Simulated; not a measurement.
**Li6TeO6: a ladder of calculations**

Cell of run 1: a Materials Project structure (computed, not necessarily an observed phase).

Space group R-3:H (No. 148); a = 7.8576, c = 6.9297 Å, γ = 120.00°.

```csv
site,Wyckoff,site symmetry,x,y,z
Li,18f,1,0.0267,0.2679,0.6744
Te,3a,-3.,0.0000,0.0000,0.0000
O,18f,1,0.2726,0.4424,0.5068
```

One atom of each set is listed; the run and its k-mesh use a cell of 13 atoms with edges of 5.09, 5.09, 5.09 Å.

Relaxed positions (PBE, cell held):

Li (0.0318, 0.2652, 0.6741)
Te (0.0000, 0.0000, 0.0000)
O (0.2727, 0.4409, 0.5040)

All runs are DFT with the program (plane waves and PAW, scalar-relativistic unless spin–orbit coupling is named, Γ-centred meshes, Fermi–Dirac smearing where given) in this cell.

Run 1: PBE, atoms as given; 420 eV, 4×4×4 k-points, smearing 0.02 eV.
Run 2: PBE, atoms relaxed; 420 eV, 4×4×4 k-points, smearing 0.02 eV.
Run 3: r2SCAN, at the relaxed atoms; 500 eV, 4×4×4 k-points, smearing 0.02 eV.

| run | Li V_zz (η) | Te V_zz (η) | O V_zz (η) |
| --- | --- | --- | --- |
| 1 | -0.15 (0.32) | 0.72 (0.00) | 10.23 (0.10) |
| 2 | ? | ? | ? |
| 3 | -0.16 (0.38) | 0.76 (0.00) | 10.90 (0.11) |

V_zz in 10²¹ V/m².

(1) Estimate the row of run 2.

Results:

(1) Li: -0.16 (0.37); Te: 0.64 (0.00); O: 10.61 (0.10). It lies nearest to run 3, from whose tensors on these sites it differs by 0.29 at most (largest principal value of the difference, on O). Taken one at a time, the positions of the atoms (as given or relaxed) move the tensors on these sites by up to 0.45 (largest principal value of the change, on O), the functional (r2SCAN with its higher cutoff) by 0.29 (O).

Without spin–orbit coupling the gradients at and beside Te can be off by some per cent, at some sites by more. With these PAW files V_zz is typically within 2 to 3 % of all-electron values, but misses above 10 % occur on Li. In runs 1, 3 the atoms aren't at the calculated equilibrium (largest force 0.55, 0.48 eV/Å). The cell isn't the equilibrium one in run 1 (calculated pressure 6 GPa), and the entry's cell may itself be off.

Run times: 3 timed runs behind this (inputs of 13 atoms) took 11 to 27 s of wall time each, on one thread of Arm Neoverse V1. Launch command: `dft run input.yaml --threads 1 --pin off --max-ram 2560MiB --backend cpu --events-out ev --progress --plain --runs-dir out`. The hosts were shared, so the times are rough. The program was a development build.
